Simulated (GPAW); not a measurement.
# SiC (Moissanite 3C) (F-43m) in GPAW: optical spectrum with LDA

Aim: the optical spectrum of SiC (Moissanite 3C) with LDA.

Program: GPAW 26.7.0. These are calculated values, not measurements. Logs are shortened: lines on timing, memory, paths and dates and some standing lists are left out, and cuts for length are marked. The log counts tension as positive stress, the text compression.

**Measured values to compare with.**

“Insight into the structural, elastic and electronic properties of a new orthorhombic 6O-SiC polytype”, 2020, pmc:7200658 quotes, for a bulk crystal of SiC: band gap 2.4 eV (indirect).

The results are compared with them further down.

### 1 Starting point

It takes space group F-43m (No. 216, cubic). The conventional cell has a = 4.358 Å, b = 4.358 Å, c = 4.358 Å, α = 90.00°, β = 90.00°, γ = 90.00°. Si (site symmetry -43m) is surrounded by 4 C at 1.89 Å. C (site symmetry -43m) has 4 Si at 1.89 Å as nearest neighbours.

### 2 Optical spectrum, LDA

File run.py:

```python
import spglib
from ase import Atoms
from ase.dft.bandgap import bandgap
from ase.io import read, write
from gpaw import GPAW, PW
from gpaw.response.df import DielectricFunction

atoms = read('SiC.cif')
cell, positions, numbers = spglib.find_primitive(
    (atoms.cell[:], atoms.get_scaled_positions(), atoms.numbers), symprec=1e-4)
atoms = Atoms(numbers, cell=cell, scaled_positions=positions, pbc=True)

calc = GPAW(mode=PW(650),
            xc='LDA',
            kpts={'size': (10, 10, 10), 'gamma': True},
            occupations={'name': 'fermi-dirac', 'width': 0.001},
            nbands=11,
            convergence={'density': 1e-06},
            maxiter=150,
            txt='gpaw.txt')
atoms.calc = calc
energy = atoms.get_potential_energy()
calc.write('gs.gpw')
write('result.traj', atoms)
print(f'Energy: {energy:.6f} eV')
print('Fermi level:', round(calc.get_fermi_level(), 4), 'eV')
print(f'Gap: {bandgap(calc)[0]:.4f} eV, direct: {bandgap(calc, direct=True)[0]:.4f} eV')

dense = calc.fixed_density(kpts={'size': (16, 16, 16), 'gamma': True},
                           nbands=34, convergence={'bands': 28, 'eigenstates': 1e-7},
                           update_fermi_level=True, txt='dense.txt')
dense.write('dense.gpw', mode='all')

df = DielectricFunction('dense.gpw', frequencies={'type': 'nonlinear', 'domega0': 0.05, 'omega2': 10},
                        eta=0.15, ecut=60, nbands=28, eshift=1, intraband=False, txt='df.txt')
for direction in ['x']:
    df.get_dielectric_function(xc='RPA', direction=direction, filename=f'df_{direction}.csv')
    e0, e = df.get_macroscopic_dielectric_constant(xc='RPA', direction=direction)
    print(f'{direction}: static eps {e0:.4f} without, {e:.4f} with local fields')
```

File SiC.cif:

```cif
data_SiC
_cell_length_a 4.35800000
_cell_length_b 4.35800000
_cell_length_c 4.35800000
_cell_angle_alpha 90.00000000
_cell_angle_beta 90.00000000
_cell_angle_gamma 90.00000000
_space_group_name_H-M_alt 'F-43m'
_space_group_name_Hall 'F -4 2 3'
_space_group_IT_number 216
loop_
_space_group_symop_operation_xyz
'x,y,z'
'y,-x,-z'
'-x,-y,z'
'-y,x,-z'
'x,-y,-z'
'y,x,z'
'-x,y,-z'
'-y,-x,z'
'z,x,y'
'-z,y,-x'
'z,-x,-y'
'-z,-y,x'
'-z,x,-y'
'z,y,x'
'-z,-x,y'
'z,-y,-x'
'y,z,x'
'-x,-z,y'
'-y,z,-x'
'x,-z,-y'
'-y,-z,x'
'x,z,y'
'y,-z,-x'
'-x,z,-y'
'x,y+1/2,z+1/2'
'y,-x+1/2,-z+1/2'
'-x,-y+1/2,z+1/2'
'-y,x+1/2,-z+1/2'
'x,-y+1/2,-z+1/2'
'y,x+1/2,z+1/2'
'-x,y+1/2,-z+1/2'
'-y,-x+1/2,z+1/2'
'z,x+1/2,y+1/2'
'-z,y+1/2,-x+1/2'
'z,-x+1/2,-y+1/2'
'-z,-y+1/2,x+1/2'
'-z,x+1/2,-y+1/2'
'z,y+1/2,x+1/2'
'-z,-x+1/2,y+1/2'
'z,-y+1/2,-x+1/2'
'y,z+1/2,x+1/2'
'-x,-z+1/2,y+1/2'
'-y,z+1/2,-x+1/2'
'x,-z+1/2,-y+1/2'
'-y,-z+1/2,x+1/2'
'x,z+1/2,y+1/2'
'y,-z+1/2,-x+1/2'
'-x,z+1/2,-y+1/2'
'x+1/2,y,z+1/2'
'y+1/2,-x,-z+1/2'
'-x+1/2,-y,z+1/2'
'-y+1/2,x,-z+1/2'
'x+1/2,-y,-z+1/2'
'y+1/2,x,z+1/2'
'-x+1/2,y,-z+1/2'
'-y+1/2,-x,z+1/2'
'z+1/2,x,y+1/2'
'-z+1/2,y,-x+1/2'
'z+1/2,-x,-y+1/2'
'-z+1/2,-y,x+1/2'
'-z+1/2,x,-y+1/2'
'z+1/2,y,x+1/2'
'-z+1/2,-x,y+1/2'
'z+1/2,-y,-x+1/2'
'y+1/2,z,x+1/2'
'-x+1/2,-z,y+1/2'
'-y+1/2,z,-x+1/2'
'x+1/2,-z,-y+1/2'
'-y+1/2,-z,x+1/2'
'x+1/2,z,y+1/2'
'y+1/2,-z,-x+1/2'
'-x+1/2,z,-y+1/2'
'x+1/2,y+1/2,z'
'y+1/2,-x+1/2,-z'
'-x+1/2,-y+1/2,z'
'-y+1/2,x+1/2,-z'
'x+1/2,-y+1/2,-z'
'y+1/2,x+1/2,z'
'-x+1/2,y+1/2,-z'
'-y+1/2,-x+1/2,z'
'z+1/2,x+1/2,y'
'-z+1/2,y+1/2,-x'
'z+1/2,-x+1/2,-y'
'-z+1/2,-y+1/2,x'
'-z+1/2,x+1/2,-y'
'z+1/2,y+1/2,x'
'-z+1/2,-x+1/2,y'
'z+1/2,-y+1/2,-x'
'y+1/2,z+1/2,x'
'-x+1/2,-z+1/2,y'
'-y+1/2,z+1/2,-x'
'x+1/2,-z+1/2,-y'
'-y+1/2,-z+1/2,x'
'x+1/2,z+1/2,y'
'y+1/2,-z+1/2,-x'
'-x+1/2,z+1/2,-y'
loop_
_atom_site_label
_atom_site_type_symbol
_atom_site_symmetry_multiplicity
_atom_site_Wyckoff_symbol
_atom_site_fract_x
_atom_site_fract_y
_atom_site_fract_z
_atom_site_occupancy
Si1 Si 4 a 0.0000000000 0.0000000000 0.0000000000 1
C1 C 4 c 0.2500000000 0.2500000000 0.2500000000 1
```

Potentials or basis: the program's PAW data sets (release 1.2.1) made for this functional, pw.

Command:

```bash
$ OMP_NUM_THREADS=1 python run.py
```

gpaw.txt:

```text
__  _  _
 | _ |_)|_||  |
 |__||  | ||/\| - 26.7.0

Input parameters:
  mode=PW(ecut=650.0),
  convergence={'density': 1e-06},
  kpts=MonkhorstPack(size=(10, 10, 10), gamma=True),
  maxiter=150,
  nbands=11,
  occupations=Occupations(name='fermi-dirac', width=0.001),
  xc=XC(name='LDA')

Diagonalizing LCAO Hamiltonian
Converting LCAO to pw mode

           C
       Si

Atoms  # Å, Bohr magnetons
|   | symbol |        x |        y |        z |    initial magnetic moments |
|---|--------|----------|----------|----------|-----------------------------|
| 0 |     Si | 0.000000 | 0.000000 | 0.000000 | ( 0.0000,  0.0000,  0.0000) |
| 1 |      C | 1.089500 | 1.089500 | 1.089500 | ( 0.0000,  0.0000,  0.0000) |

Unit cell  # Å
| periodic |        x |        y |        z |  lengths |    angles |
|----------|----------|----------|----------|----------|-----------|
|      yes | 0.000000 | 2.179000 | 2.179000 | 3.081571 | 60.000000 |
|      yes | 2.179000 | 0.000000 | 2.179000 | 3.081571 | 60.000000 |
|      yes | 2.179000 | 2.179000 | 0.000000 | 3.081571 | 60.000000 |

Number of symmetries: 24
Symmetry operations  # r_c * U_cc + t_c -> r_c
|    | kind |            matrix            |
|----|------|------------------------------|
|  0 |  E   |  1, 0, 0,  0, 1, 0,  0, 0, 1 |
|  1 |  σ   |  1, 0, 0,  0, 0, 1,  0, 1, 0 |
|  2 |  σ   |  1, 0,-1,  0, 1,-1,  0, 0,-1 |
|  3 |  C3  |  1, 0,-1,  0, 0,-1,  0, 1,-1 |
|  4 |  C3  |  1,-1, 0,  0,-1, 1,  0,-1, 0 |
|  5 |  σ   |  1,-1, 0,  0,-1, 0,  0,-1, 1 |
|  6 |  σ   |  0, 1, 0,  1, 0, 0,  0, 0, 1 |
|  7 |  C3  |  0, 1, 0,  0, 0, 1,  1, 0, 0 |
|  8 |  C2  |  0, 1,-1,  1, 0,-1,  0, 0,-1 |
|  9 |  S4  |  0, 1,-1,  0, 0,-1,  1, 0,-1 |
| 10 |  C3  |  0, 0, 1,  1, 0, 0,  0, 1, 0 |
| 11 |  σ   |  0, 0, 1,  0, 1, 0,  1, 0, 0 |
| 12 |  S4  |  0, 0,-1,  1, 0,-1,  0, 1,-1 |
| 13 |  C3  |  0, 0,-1,  0, 1,-1,  1, 0,-1 |
| 14 |  S4  |  0,-1, 1,  1,-1, 0,  0,-1, 0 |
| 15 |  C2  |  0,-1, 1,  0,-1, 0,  1,-1, 0 |
| 16 |  C3  |  0,-1, 0,  1,-1, 0,  0,-1, 1 |
| 17 |  S4  |  0,-1, 0,  0,-1, 1,  1,-1, 0 |
| 18 |  S4  | -1, 1, 0, -1, 0, 1, -1, 0, 0 |
| 19 |  C3  | -1, 1, 0, -1, 0, 0, -1, 0, 1 |
| 20 |  C3  | -1, 0, 1, -1, 1, 0, -1, 0, 0 |
| 21 |  S4  | -1, 0, 1, -1, 0, 0, -1, 1, 0 |
| 22 |  σ   | -1, 0, 0, -1, 1, 0, -1, 0, 1 |
| 23 |  C2  | -1, 0, 0, -1, 0, 1, -1, 1, 0 |

BZ-sampling:
  Number of BZ points: 1000
  Number of IBZ points: 47

  Monkhorst-Pack size: [10, 10, 10]
  Monkhorst-Pack shift: [0.05, 0.05, 0.05]

K-points  # in reciprocal-cell coordinates
|     |                                coordinates |     weight |
|-----|--------------------------------------------|------------|
|   0 | (  0.00000000,   0.00000000,   0.00000000) | 0.00100000 |
|   1 | (  0.10000000,   0.10000000,   0.00000000) | 0.00600000 |
|   2 | (  0.10000000,   0.10000000,   0.10000000) | 0.00800000 |
|   3 | (  0.20000000,   0.10000000,   0.10000000) | 0.01200000 |
|   4 | (  0.20000000,   0.20000000,   0.00000000) | 0.00600000 |
|   5 | (  0.20000000,   0.20000000,   0.10000000) | 0.02400000 |
|   6 | (  0.20000000,   0.20000000,   0.20000000) | 0.00800000 |
|   7 | (  0.30000000,   0.20000000,   0.10000000) | 0.02400000 |
|   8 | (  0.30000000,   0.20000000,   0.20000000) | 0.02400000 |
|   9 | (  0.30000000,   0.30000000,   0.00000000) | 0.00600000 |
| ... |                                            |            |
|  46 | (  0.50000000,   0.50000000,   0.50000000) | 0.00400000 |

Plane wave coefficients: 794
Cutoff: 650.0 eV

Spin-components: 1 (collinear spins)
Bands:           11
Projectors:      10
Spin-degeneracy: 2
Datatype:        complex128

Parallelization:
  kpt:    1
  domain: 1
  band:   1

Density:
  Valence electrons: 8.0
  Components: 1
  Grid points: [20 20 20]
  Charge: 0.0  # |e|

Potential:
  Grid points: [20 20 20]

species:
  Si:
    name:    Silicon
    Z:       14.0
    valence: 4
    core:    10
    charge:  0.0  # [|e|]
    compensation charges:
      type: gauss
      rc: 0.33  # [Å]
      lmax: 2
    cutoffs:
      filter: 1.86  # [Å]
      core: 2.06  # [Å]
    projectors
    | kind |    occ | energy [eV] | rcut [Å] |
    |------|--------|-------------|----------|
    |   3s |  2.000 |     -10.878 |    1.058 |
    |   3p |  2.000 |      -4.162 |    1.058 |
    |    s |        |      16.334 |    1.058 |
    |    p |        |      23.049 |    1.058 |
    |    d |        |       0.000 |    1.058 |

    Using partial waves for Si as LCAO basis

  C:
    name:    Carbon
    Z:       6.0
    valence: 4
    core:    2
    charge:  0.0  # [|e|]
    compensation charges:
      type: gauss
      rc: 0.20  # [Å]
      lmax: 2
    cutoffs:
      filter: 1.14  # [Å]
      core: 1.14  # [Å]
    projectors
    | kind |    occ | energy [eV] | rcut [Å] |
    |------|--------|-------------|----------|
    |   2s |  2.000 |     -13.639 |    0.635 |
    |   2p |  2.000 |      -5.414 |    0.635 |
    |    s |        |      13.573 |    0.635 |
    |    p |        |      21.797 |    0.635 |
    |    d |        |       0.000 |    0.635 |

    Using partial waves for C as LCAO basis

Reference energy: -8877.515721  # eV

eigensolver:
  PPCG
  Converge bands: occupied
  niter=2

density mixing:
  MSR1-Mixer
  Pratt-step length: 0.05
  Maximum mixing coefficient: 0.75
  Old densities: 10
  SVD Regularization: 0.005
  Good broyden scale: 1.0
  Trust region scale: 1.0
  Backstep threshold: 4.0
  History deletion threshold: 6.0
  Fourier metric: weight=20.0, sigma=0.015

occupation numbers:
  Fermi-Dirac:
    width: 0.0010  # eV

poisson solver:
  ecut: 5200.0  # eV

xc functional:
  name: None

convergence criteria:
- Maximum integral of absolute [dens]ity change: 1e-06 electrons / valence electron
- Maximum [total energy] change in last 3 cyles: 0.0005 eV / valence electron
- Maximum integral of absolute [eigenst]ate change: 4e-08 eV^2 / valence electron
maximum number of iterations: 150

SCF iterations
|iter     | |      energy | eigst |  dens |
|---------|-|-------------|-------|-------|
|iter:   1| |  -18.363993 | -0.14 |       |
|iter:   2| |  -17.961849 | -2.40 | -0.56 |
|iter:   3| |  -16.598078 | -0.96 | -0.60 |
|iter:   4| |  -16.591301 | -2.98 | -1.33 |
|iter:   5| |  -16.591917 | -3.65 | -1.71 |
|iter:   6| |  -16.591972c| -5.54 | -2.63 |
|iter:   7| |  -16.591975c| -6.95 | -3.40 |
|iter:   8| |  -16.591975c| -8.20c| -4.19 |
|iter:   9| |  -16.591975c| -9.32c| -5.52 |
|iter:  10| |  -16.591975c|-10.32c| -6.06c|

Converged in 10 steps
Energy contributions relative to reference atoms: (reference = -8877.515721)

Energy contributions:
  Kinetic:          16.452631
  Coulomb:         -13.861977
  Zero:             -0.015726
  External:          0.000000
  Xc:              -19.166904
  Entropy:          -0.000000
  Spinorbit:         0.000000
  ----------------------------
  Free energy:     -16.591975
  Extrapolated:    -16.591975

dipole moment: (-10.790890, -10.790890, -10.790890)  # |e|*Ang

Fermi level: 9.193
Eigenvalues  # (at kpt = [0.000, 0.000, 0.000])
| band index |      eig [eV] | occ [0-2] |
|------------|---------------|-----------|
|          0 |        -7.313 |     2.000 |
|          1 |         8.014 |     2.000 |
|          2 |         8.014 |     2.000 |
|          3 |         8.014 |     2.000 |
|          4 |        14.351 |     0.000 |
|          5 |        15.217 |     0.000 |
|          6 |        15.217 |     0.000 |
|          7 |        15.217 |     0.000 |
|          8 |        22.501 |     0.000 |
|          9 |        22.501 |     0.000 |
|         10 |        24.184 |     0.000 |

Gap: 1.313 eV
Transition (v -> c):
  (s=0, k=0, n=3, [0.00, 0.00, 0.00]) -> (s=0, k=41, n=4, [0.50, 0.50, 0.00])
Direct/indirect transitions are different
Direct gap: 4.508 eV
Transition at: (s=0, k=41, n=3, [0.50, 0.50, 0.00])
# Writing to gs.gpw (mode='')
```

It took 41 s on 1 thread of Intel Xeon 6975P-C (Granite Rapids), shared host; peak memory 0.33 GiB.

What came out:

```yaml
Free_energy: -16.5920 eV
Band_gap_on_the_k_mesh: 1.31 eV, indirect (least direct gap 4.51 eV)
```

Dielectric function (mean over the directions given):
```tsv
energy (eV)	real part	imaginary part
0.25	6.15	0.01
0.88	6.21	0.02
1.54	6.33	0.04
2.18	6.53	0.06
2.79	6.80	0.08
3.43	7.22	0.12
4.16	7.97	0.19
4.79	9.02	0.33
5.38	10.87	0.89
6.07	13.08	3.51
6.63	13.84	6.84
7.29	14.60	13.26
8.07	-2.95	15.24
8.71	1.13	10.98
9.27	-1.85	12.61
9.96	-2.92	8.98
10.57	-3.94	7.35
11.20	-4.25	5.80
11.96	-3.17	3.09
12.53	-2.46	3.59
13.24	-2.74	2.35
13.85	-2.28	2.05
14.48	-1.83	1.87
15.13	-1.73	1.49
15.94	-1.59	1.28
16.64	-1.29	1.16
17.36	-1.25	0.83
18.12	-0.92	0.63
18.90	-0.72	0.54
19.87	-0.60	0.40
```

Caveat: the long-wavelength limit can be off by a per cent or two; independent-particle spectra lack excitons.

### 3 How close it comes

Step 2. Measured gap of SiC: 2.4 eV (indirect; quoted in “Insight into the structural, elastic and electronic properties of a new orthorhombic 6O-SiC polytype”, 2020, pmc:7200658). This calculation gives 1.31 eV (-1.09 eV). The value is that of LDA on a finite k mesh, which can miss the band edges, without temperature or zero-point motion. Semilocal functionals fall short of measured gaps as a rule.
